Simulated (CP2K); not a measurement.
Runs of CP2K 2026.2 on SiO2. It takes space group I-42d (No. 122, tetragonal). Conventional cell: a = 4.955 Å, b = 4.955 Å, c = 7.311 Å, α = 90.00°, β = 90.00°, γ = 90.00°. Si (site symmetry -4) has 4 O at 1.61 Å as nearest neighbours. Around O (site symmetry 2) lie 2 Si at 1.61 Å. The cell comes from a database or a generator and needn't be the stable form of this composition.

```tsv
level	gap on the mesh (eV)	pressure (GPa)	largest force (eV/Å)
HLE16	7.92	-18.7	1.50
LDA	6.44	(b)	0.33
PBEsol	6.59	(a)	0.32
SCAN	7.17	0.8	0.18
RPBE	6.79	5.3	0.32
PBE	6.66	4.5	0.31
BLYP	6.73	5.3	0.35
```

Alike in all rows: task single point; potentials or basis POTENTIAL_UZH Si GTH-PBE-q4, O GTH-PBE-q6; DZVP-MOLOPT-PBE-GTH basis; no spin polarisation; cell as given; k mesh 8 × 8 × 8; smearing fermi-dirac 0.05 eV.

Fill in the values left out.

(a) 4.1; (b) 3.6.

Caveats: the basis of atomic orbitals isn't converged, which shifts pressures, moduli and gaps; the potentials were made for another functional, which shifts forces and pressure (some runs); the potentials were made for a functional far from this one (some runs).

A k mesh can miss the band edges.

Wall times with 6 atoms in the input: LDA single point, 23 s; BLYP single point, 24 s; PBE single point, 24 s; PBEsol single point, 27 s; RPBE single point, 27 s; HLE16 single point, 28 s; SCAN single point, 49 s. They ran on 2 MPI ranks of Arm Neoverse V2. The times give a sense of scale, and aren't a controlled comparison. The hosts were shared with other jobs.
